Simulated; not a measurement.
## Ti$_{3}$AlC: how the plane-wave cutoff moves the results

Method: DFT PBE, scalar-relativistic, plane waves, PAW.

```cif
data_structure
_symmetry_space_group_name_H-M 'P 1'
_symmetry_Int_Tables_number 1
_cell_length_a 4.1699
_cell_length_b 4.1699
_cell_length_c 4.1699
_cell_angle_alpha 90.000
_cell_angle_beta 90.000
_cell_angle_gamma 90.000
_cell_volume 72.51
loop_
_atom_site_label
_atom_site_type_symbol
_atom_site_fract_x
_atom_site_fract_y
_atom_site_fract_z
_atom_site_occupancy
Ti1 Ti 0.50000 0.50000 0.00000 1
Ti2 Ti 0.50000 0.00000 0.50000 1
Ti3 Ti 0.00000 0.50000 0.50000 1
Al1 Al 0.00000 0.00000 0.00000 1
C1 C 0.50000 0.50000 0.50000 1
```

```
Γ-centred k-mesh               : 8×8×8
occupation rule                : Gaussian smearing, 0.1 eV
spin treatment                 : unpolarised
valence charge of the PAW sets : Ti 12, Al 3, C 4
```

The atoms stay fixed while the plane-wave cutoff is varied. ΔE is the energy extrapolated to zero smearing, less that of the reference run (850 eV). The cell isn't necessarily relaxed at this level. Pressure is positive in compression and holds a correction for the finite cutoff (Pulay stress).

Times are rough; the reference took 7.8 s on 1 thread of Intel(R) Xeon(R) Processor @ 2.70GHz (shared host), peak memory 0.51 GiB.

```csv
cutoff (eV),ΔE (meV/atom),P (GPa),plane waves at Γ,wall time (s)
150,14943,3.91,305,3.2
200,3523,9.11,461,2.6
250,721,-1.68,619,3.2
300,120,1.18,847,3
350,14.6,1.08,1045,2.5
380,4.74,1.02,1213,3.5
420,1.89,1.00,1365,5.2
460,1.06,0.99,1647,4.1
520,0.55,0.99,1935,6.8
600,0.29,0.98,2469,5.3
700,0.09,0.98,2969,9.8
850,0.00,0.98,4067,7.8
```